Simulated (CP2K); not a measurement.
# Ba2N (R-3m) in CP2K: equation of state

How stiff is Ba2N in PBE, and what volume does it want? The cell is scaled to several volumes.

All numbers are computed with CP2K 2026.2; they aren't measurements. Logs are shortened: lines on timing, memory, paths and dates and some standing lists are left out, and cuts for length are marked.

## (1) Starting point

It takes space group R-3m (No. 166, trigonal). Conventional cell: a = 4.029 Å, b = 4.029 Å, c = 22.425 Å, α = 90.00°, β = 90.00°, γ = 120.00°. Around Ba (site symmetry 3m) lie 3 N at 2.77 Å. N (site symmetry -3m) has 6 Ba at 2.77 Å as nearest neighbours.

## (2) Single point, PBE, 35.03 Å³/atom

File ba2n_eos.inp:

```
&GLOBAL
  PROJECT ba2n_eos
  RUN_TYPE ENERGY_FORCE
  PRINT_LEVEL LOW
&END GLOBAL
&FORCE_EVAL
  METHOD QS
  STRESS_TENSOR ANALYTICAL
  &DFT
    BASIS_SET_FILE_NAME BASIS_MOLOPT_UZH
    POTENTIAL_FILE_NAME POTENTIAL_UZH
    &MGRID
      CUTOFF 450
      REL_CUTOFF 60
      NGRIDS 5
    &END MGRID
    &QS
      METHOD GPW
      EPS_DEFAULT 1.0E-10
    &END QS
    &KPOINTS
      SCHEME MONKHORST-PACK 8 8 8
      GAMMA_CENTERED T
      SYMMETRY T
      SYMMETRY_BACKEND SPGLIB
    &END KPOINTS
    &SCF
      SCF_GUESS ATOMIC
      EPS_SCF 1.0E-6
      MAX_SCF 100
      ADDED_MOS 12
      CHOLESKY OFF
      EPS_EIGVAL 1.0E-7
      &DIAGONALIZATION ON
        ALGORITHM STANDARD
      &END DIAGONALIZATION
      &MIXING ON
        METHOD BROYDEN_MIXING
        ALPHA 0.4
        BETA 1.5
        NBUFFER 8
      &END MIXING
      &SMEAR ON
        METHOD FERMI_DIRAC
        ELECTRONIC_TEMPERATURE [K] 580.226
      &END SMEAR
    &END SCF
    &XC
      &XC_FUNCTIONAL
        &GGA_X_PBE
        &END GGA_X_PBE
        &GGA_C_PBE
        &END GGA_C_PBE
      &END XC_FUNCTIONAL
    &END XC
    &PRINT
      &KPOINTS ON
      &END KPOINTS
      &MULLIKEN ON
      &END MULLIKEN
      &MO ON
        ENERGIES T
        OCCUPATION_NUMBERS T
        &EACH
          QS_SCF 0
        &END EACH
        ADD_LAST NUMERIC
      &END MO
    &END PRINT
  &END DFT
  &SUBSYS
    &CELL
      A 7.8285740720 0.0000000000 0.0000000000
      B 6.7918053801 3.8933214200 0.0000000000
      C 6.7918053800 1.8086179947 3.4477315193
      PERIODIC XYZ
    &END CELL
    &COORD
      SCALED
      Ba  0.7335300000 0.7335300000 0.7335300000
      Ba  0.2664700000 0.2664700000 0.2664700000
      N   0.0000000000 0.0000000000 0.0000000000
    &END COORD
    &KIND Ba
      BASIS_SET TZVP-MOLOPT-PBE-GTH-q10
      POTENTIAL GTH-PBE-q10
    &END KIND
    &KIND N
      BASIS_SET TZVP-MOLOPT-PBE-GTH-q5
      POTENTIAL GTH-PBE-q5
    &END KIND
    &PRINT
      &ATOMIC_COORDINATES ON
      &END ATOMIC_COORDINATES
      &CELL ON
      &END CELL
      &SYMMETRY ON
      &END SYMMETRY
    &END PRINT
  &END SUBSYS
  &PRINT
    &FORCES ON
    &END FORCES
    &STRESS_TENSOR ON
    &END STRESS_TENSOR
  &END PRINT
&END FORCE_EVAL
```

Potentials or basis: POTENTIAL_UZH Ba GTH-PBE-q10, N GTH-PBE-q5; TZVP-MOLOPT-PBE-GTH basis.

Launch:

```bash
$ OMP_NUM_THREADS=1 cp2k.psmp -i ba2n_eos.inp -o ba2n_eos.out
```

ba2n_eos.out:

```text

 CP2K| version string:                                       CP2K version 2026.2
 CP2K| Input file name                                              ba2n_eos.inp

 GLOBAL| Force Environment number                                              1
 GLOBAL| Basis set file name                                    BASIS_MOLOPT_UZH
 GLOBAL| Potential file name                                       POTENTIAL_UZH
 GLOBAL| MM Potential file name                                     MM_POTENTIAL
 GLOBAL| Coordinate file name                                      __STD_INPUT__
 GLOBAL| Method name                                                        CP2K
 GLOBAL| Project name                                                   ba2n_eos
 GLOBAL| Run type                                                   ENERGY_FORCE
 GLOBAL| FFT library                                                       FFTW3
[... 6 lines left out ...]
 GLOBAL| Total number of message passing processes                             1
 GLOBAL| Number of threads for this process                                    1
 GLOBAL| CPU model name                                            AMD EPYC 9R14

 CELL| Volume [angstrom^3]:                                           105.083944
 CELL| Vector a [angstrom]:       7.829     0.000     0.000   |a| =     7.828574
 CELL| Vector b [angstrom]:       6.792     3.893     0.000   |b| =     7.828574
 CELL| Vector c [angstrom]:       6.792     1.809     3.448   |c| =     7.828574
 CELL| Angle (b,c), alpha [degree]:                                    29.822977
 CELL| Angle (a,c), beta  [degree]:                                    29.822977
 CELL| Angle (a,b), gamma [degree]:                                    29.822977
 CELL| Numerically orthorhombic:                                              NO
 CELL| Periodicity                                                           XYZ

 CELL_REF| Volume [angstrom^3]:                                       105.083944
 CELL_REF| Vector a [angstrom     7.829     0.000     0.000   |a| =     7.828574
 CELL_REF| Vector b [angstrom     6.792     3.893     0.000   |b| =     7.828574
 CELL_REF| Vector c [angstrom     6.792     1.809     3.448   |c| =     7.828574
 CELL_REF| Angle (b,c), alpha [degree]:                                29.822977
 CELL_REF| Angle (a,c), beta  [degree]:                                29.822977
 CELL_REF| Angle (a,b), gamma [degree]:                                29.822977
 CELL_REF| Numerically orthorhombic:                                          NO
 CELL_REF| Periodicity                                                       XYZ
[... 10 lines left out ...]

  Total number of            - Atomic kinds:                                   2
                             - Atoms:                                          3
                             - Shell sets:                                     3
                             - Shells:                                        25
                             - Primitive Cartesian functions:                 17
                             - Cartesian basis functions:                     82
                             - Spherical basis functions:                     71

  Maximum angular momentum of- Orbital basis functions:                        3
                             - Local part of the GTH pseudopotential:          2
                             - Non-local part of the GTH pseudopotential:      3

 MODULE QUICKSTEP: ATOMIC COORDINATES IN ANGSTROM

   Atom Kind Element         X             Y             Z       Z(eff)     Mass
      1    1 Ba   56     15.706480      4.182544      2.529015  10.0000 137.3270
      2    1 Ba   56      5.705705      1.519396      0.918717  10.0000 137.3270
      3    2 N     7      0.000000      0.000000      0.000000   5.0000  14.0067

 Crystal Symmetry Information
       International Symbol:                                                R-3m
       Point Group Symbol:                                                   -3m
       Schoenflies Symbol:                                                 D3d^5
       Number of Symmetry Operations:                                         12

 SCF PARAMETERS         Density guess:                                    ATOMIC
                        --------------------------------------------------------
                        max_scf:                                             100
[... 7 lines left out ...]
                        --------------------------------------------------------
                        level_shift [a.u.]:                             0.000000
                        added MOs                                        12    0
                        --------------------------------------------------------
                        Mixing method:                            BROYDEN_MIXING
[... 11 lines left out ...]
 *******************************************************************************
 BRILLOUIN| K-point scheme                                        Monkhorst-Pack
 BRILLOUIN| K-Point grid                                             8    8    8
 BRILLOUIN| Gamma-centered k-point mesh                                     ON
 BRILLOUIN| K-point symmetry accuracy                               0.100000E-05
 BRILLOUIN| K-Point point group symmetrization                                ON
 BRILLOUIN| Symmetry backend                                             SPGLIB
 BRILLOUIN| Symmetry reduction method                                    SPGLIB
 BRILLOUIN| Wavefunction type                                            COMPLEX
 BRILLOUIN| List of Kpoints [2 Pi/Bohr]                                       65
 BRILLOUIN| Number           Weight            X              Y              Z
 BRILLOUIN|     1           0.00391       -0.37500       -0.37500       -0.37500
 BRILLOUIN|     2           0.01172       -0.37500       -0.37500       -0.25000
 BRILLOUIN|     3           0.01172       -0.37500       -0.37500       -0.12500
 BRILLOUIN|     4           0.01172       -0.37500       -0.37500        0.00000
 BRILLOUIN|     5           0.01172       -0.37500       -0.37500        0.12500
 BRILLOUIN|     6           0.01172       -0.37500       -0.37500        0.25000
[... 32 lines left out ...]
 BRILLOUIN|    39           0.01172       -0.25000       -0.25000        0.50000
 BRILLOUIN|    40           0.01172       -0.25000       -0.12500       -0.12500
 [... further k-points ...]
 *******************************************************************************

 Extrapolation method: initial_guess

 Number of electrons:                                                         25
 Number of occupied orbitals:                                                 13
 Number of molecular orbitals:                                                25

 Number of orbital functions:                                                 71
 Number of independent orbital functions:                                     71

 SCF WAVEFUNCTION OPTIMIZATION

  Step     Update method      Time    Convergence         Total energy    Change
  ------------------------------------------------------------------------------
     1 NoMix/Diag. 0.40E+00    9.1     1.09319747       -61.3391126712 -6.13E+01
     2 Broy./Diag. 0.40E+00   12.3     0.27601271       -58.9019840621  2.44E+00
     3 Broy./Diag. 0.40E+00   12.3     0.24381981       -60.3735375732 -1.47E+00
     4 Broy./Diag. 0.40E+00   12.3     0.05603181       -60.6800496136 -3.07E-01
     5 Broy./Diag. 0.40E+00   12.2     0.19192338       -60.3399334996  3.40E-01
     6 Broy./Diag. 0.40E+00   12.3     0.10417212       -60.9851141820 -6.45E-01
     7 Broy./Diag. 0.40E+00   12.2     0.03910303       -60.7368517876  2.48E-01
     8 Broy./Diag. 0.40E+00   12.6     0.00743117       -60.8866817684 -1.50E-01
     9 Broy./Diag. 0.40E+00   12.7     0.00428549       -60.8800820107  6.60E-03
    10 Broy./Diag. 0.40E+00   12.5     0.00173115       -60.8758960732  4.19E-03
    11 Broy./Diag. 0.40E+00   12.7     0.00046360       -60.8711573989  4.74E-03
    12 Broy./Diag. 0.40E+00   12.7     0.00017679       -60.8721088692 -9.51E-04
    13 Broy./Diag. 0.40E+00   12.7     0.00007844       -60.8726734490 -5.65E-04
    14 Broy./Diag. 0.40E+00   12.8     0.00003988       -60.8726260980  4.74E-05
    15 Broy./Diag. 0.40E+00   13.1     0.00002421       -60.8725115984  1.14E-04
    16 Broy./Diag. 0.40E+00   13.1     0.00000816       -60.8724586369  5.30E-05
    17 Broy./Diag. 0.40E+00   12.6     0.00000532       -60.8724353536  2.33E-05
    18 Broy./Diag. 0.40E+00   12.7     0.00000222       -60.8724380411 -2.69E-06
    19 Broy./Diag. 0.40E+00   12.5     0.00000222       -60.8724463947 -8.35E-06
    20 Broy./Diag. 0.40E+00   12.5     0.00000063       -60.8724454338  9.61E-07

  *** SCF run converged in    20 steps ***

  Electronic density on regular grids:        -24.9999999996        0.0000000004
  Core density on regular grids:               24.9999999971       -0.0000000029
  Total charge density on r-space grids:       -0.0000000026
  Total charge density g-space grids:          -0.0000000026

  Overlap energy of the core charge distribution:               0.00000000000000
  Self energy of the core charge distribution:               -129.25299977091495
  Core Hamiltonian energy:                                     27.53858746310281
  Hartree energy:                                              50.84449860642498
  Exchange-correlation energy:                                -10.00185196357350
  Electronic entropic energy:                                  -0.00067977045431
  Fermi energy:                                                 0.23775435583344

  Total energy:                                               -60.87244543377135
  Total energy (extrapolated to T->0):                        -60.87210554854420

 MO| EIGENVALUES AND OCCUPATION NUMBERS FOR K POINT 1
 MO|
 MO|  Index      Eigenvalue [a.u.]        Eigenvalue [eV]             Occupation
 MO|      1              -0.800273             -21.776536               2.000000
 MO|      2              -0.794688             -21.624561               2.000000
 MO|      3              -0.298933              -8.134389               2.000000
 MO|      4              -0.244051              -6.640967               2.000000
 MO|      5              -0.243047              -6.613656               2.000000
 MO|      6              -0.243047              -6.613656               2.000000
[... 17 lines left out ...]
 MO|     24               0.472304              12.852049               0.000000
 MO|     25               0.505409              13.752868               0.000000
 MO| Sum:                                                              26.000004
[... 381 lines left out ...]
 MO|      5              -0.258944              -7.046231               2.000000
 MO|      6              -0.251061              -6.831730               2.000000
[... 17 lines left out ...]
 MO|     24               0.490996              13.360677               0.000000
 MO|     25               0.535115              14.561214               0.000000
 MO| Sum:                                                              25.850391
 MO| E(Fermi):            0.237754 a.u.          6.469625 eV

 [... the levels of further k-points ...]

 !-----------------------------------------------------------------------------!
                     Mulliken Population Analysis

 #  Atom  Element  Kind  Atomic population                           Net charge
       1     Ba       1          9.358640                              0.641360
       2     Ba       1          9.358641                              0.641359
       3     N        2          6.282719                             -1.282719
 # Total charge                             25.000000                  0.000000

 !-----------------------------------------------------------------------------!

 ENERGY| Total FORCE_EVAL ( QS ) energy [hartree]            -60.872445202061421

 FORCES| Atomic forces [hartree/bohr]
 FORCES|   Atom     x               y               z               |f|
 FORCES|      1  2.43475341E-04  6.48368475E-05  3.92047362E-05   2.54992293E-04
 FORCES|      2 -2.43476371E-04 -6.48371971E-05 -3.92048560E-05   2.54993384E-04
 FORCES|      3  1.02947195E-09  3.49491824E-10  1.19635754E-10   1.09374117E-09
 FORCES| Sum    -4.93422095E-13 -1.64174160E-13 -1.03025554E-13
 FORCES| Total atomic force                                       5.30125253E-13

 STRESS| Analytical stress tensor [bar]
 STRESS|                        x                   y                   z
 STRESS|      x        7.32059859903E+03   5.50182049154E+02   3.32682373327E+02
 STRESS|      y        5.50182049154E+02   5.40102353957E+03   8.85874107893E+01
 STRESS|      z        3.32682373327E+02   8.85874107893E+01   5.30805639803E+03
 STRESS| 1/3 Trace                                             6.00989284554E+03
 STRESS| Determinant                                           2.07644241061E+11

 STRESS| Eigenvectors and eigenvalues of the analytical stress tensor [bar]
 STRESS|                        1                   2                   3
 STRESS| Eigenvalues   5.25448815336E+03   5.25451474750E+03   7.52067563577E+03
 STRESS|      x          -0.178212469073     -0.237758122164      0.954835792800
 STRESS|      y           0.076026471633      0.964141716761      0.254265069588
 STRESS|      z           0.981050605972     -0.117906002166      0.153746164750
```

It took 4.6 min on 1 thread of AMD EPYC 9R14 (Zen 4), shared host; peak memory 1 GiB.

What came out:

```yaml
Free_energy: -1656.4235 eV
Pressure: 0.6 GPa
Largest_force: 0.013 eV/Å
Band_gap_on_the_k_mesh: none (metal or under the smearing width)
Mulliken_charges: Ba +0.64; N -1.28 e
```

Caveat: Mulliken charges move with the basis; the basis of atomic orbitals isn't converged, which shifts pressures, moduli and gaps.

## (3) Single point, PBE, 34.33 Å³/atom (volume scaled by 0.98)

Changes to ba2n_eos.inp since step 2:

```diff
@@ -11,2 +11,3 @@
     POTENTIAL_FILE_NAME POTENTIAL_UZH
+    WFN_RESTART_FILE_NAME previous-RESTART.kp
     &MGRID
@@ -27,3 +28,3 @@
     &SCF
-      SCF_GUESS ATOMIC
+      SCF_GUESS RESTART
       EPS_SCF 1.0E-6
@@ -72,5 +73,5 @@
     &CELL
-      A 7.8285740720 0.0000000000 0.0000000000
-      B 6.7918053801 3.8933214200 0.0000000000
-      C 6.7918053800 1.8086179947 3.4477315193
+      A 7.7760317233 0.0000000000 0.0000000000
+      B 6.7462214202 3.8671909587 0.0000000000
+      C 6.7462214201 1.7964792531 3.4245916844
       PERIODIC XYZ
```

Potentials or basis: POTENTIAL_UZH Ba GTH-PBE-q10, N GTH-PBE-q5; TZVP-MOLOPT-PBE-GTH basis.

Launch:

```bash
$ OMP_NUM_THREADS=1 cp2k.psmp -i ba2n_eos.inp -o ba2n_eos.out
```

Wall time 3.2 min (1 thread of AMD EPYC 9R14 (Zen 4), shared host); peak memory 1 GiB.

The run converged. Its results:

```yaml
Free_energy: -1656.4112 eV
Pressure: 1.3 GPa
Largest_force: 0.128 eV/Å
Band_gap_on_the_k_mesh: none (metal or under the smearing width)
Mulliken_charges: Ba +0.64; N -1.29 e
```

Caveat: Mulliken charges move with the basis; the basis of atomic orbitals isn't converged, which shifts pressures, moduli and gaps.

## (4) Single point, PBE, 35.73 Å³/atom (volume scaled by 1.02)

Changes to ba2n_eos.inp since step 3:

```diff
@@ -73,5 +73,5 @@
     &CELL
-      A 7.7760317233 0.0000000000 0.0000000000
-      B 6.7462214202 3.8671909587 0.0000000000
-      C 6.7462214201 1.7964792531 3.4245916844
+      A 7.8804204443 0.0000000000 0.0000000000
+      B 6.8367855345 3.9191057570 0.0000000000
+      C 6.8367855344 1.8205959464 3.4705648438
       PERIODIC XYZ
```

Potentials or basis: POTENTIAL_UZH Ba GTH-PBE-q10, N GTH-PBE-q5; TZVP-MOLOPT-PBE-GTH basis.

Launch:

```bash
$ OMP_NUM_THREADS=1 cp2k.psmp -i ba2n_eos.inp -o ba2n_eos.out
```

ba2n_eos.out:

```text

 CP2K| version string:                                       CP2K version 2026.2
 CP2K| Input file name                                              ba2n_eos.inp

 GLOBAL| Force Environment number                                              1
 GLOBAL| Basis set file name                                    BASIS_MOLOPT_UZH
 GLOBAL| Potential file name                                       POTENTIAL_UZH
 GLOBAL| MM Potential file name                                     MM_POTENTIAL
 GLOBAL| Coordinate file name                                      __STD_INPUT__
 GLOBAL| Method name                                                        CP2K
 GLOBAL| Project name                                                   ba2n_eos
 GLOBAL| Run type                                                   ENERGY_FORCE
 GLOBAL| FFT library                                                       FFTW3
[... 6 lines left out ...]
 GLOBAL| Total number of message passing processes                             1
 GLOBAL| Number of threads for this process                                    1
 GLOBAL| CPU model name                                            AMD EPYC 9R14

[... 624 lines left out ...]

 !-----------------------------------------------------------------------------!

 ENERGY| Total FORCE_EVAL ( QS ) energy [hartree]            -60.872575349139936

 FORCES| Atomic forces [hartree/bohr]
 FORCES|   Atom     x               y               z               |f|
 FORCES|      1 -1.74420152E-03 -4.64469711E-04 -2.80847885E-04   1.82670375E-03
 FORCES|      2  1.74420132E-03  4.64469575E-04  2.80847704E-04   1.82670350E-03
 FORCES|      3  1.94377990E-10  1.36095321E-10  1.80423957E-10   2.98089825E-10
 FORCES| Sum    -3.54975549E-13 -3.74398500E-14 -5.23383826E-14
 FORCES| Total atomic force                                       3.60761264E-13

 STRESS| Analytical stress tensor [bar]
 STRESS|                        x                   y                   z
 STRESS|      x        6.58874124628E+02   3.62224136389E+02   2.19035668329E+02
 STRESS|      y        3.62224136389E+02  -6.04905045410E+02   5.83307364357E+01
 STRESS|      z        2.19035668329E+02   5.83307364357E+01  -6.66125240716E+02
 STRESS| 1/3 Trace                                            -2.04052053833E+02
 STRESS| Determinant                                           3.88923665523E+08

 STRESS| Eigenvectors and eigenvalues of the analytical stress tensor [bar]
 STRESS|                        1                   2                   3
 STRESS| Eigenvalues  -7.01395653151E+02  -7.01363231286E+02   7.90602722939E+02
 STRESS|      x          -0.127690240963     -0.268303574364      0.954834223489
 STRESS|      y          -0.116104468197      0.960139430299      0.254267628394
 STRESS|      z           0.984994900915      0.078393024996      0.153751679029
```

It took 3.2 min on 1 thread of AMD EPYC 9R14 (Zen 4), shared host; peak memory 1.1 GiB.

Results:

```
Free energy            : -1656.4270 eV
Pressure               : 0.0 GPa
Largest force          : 0.094 eV/Å
Band gap on the k mesh : none (metal or under the smearing width)
Mulliken charges       : Ba +0.64; N -1.28 e
```

Caveat: Mulliken charges move with the basis; the basis of atomic orbitals isn't converged, which shifts pressures, moduli and gaps.

(Part 1 of 2 ends here.)
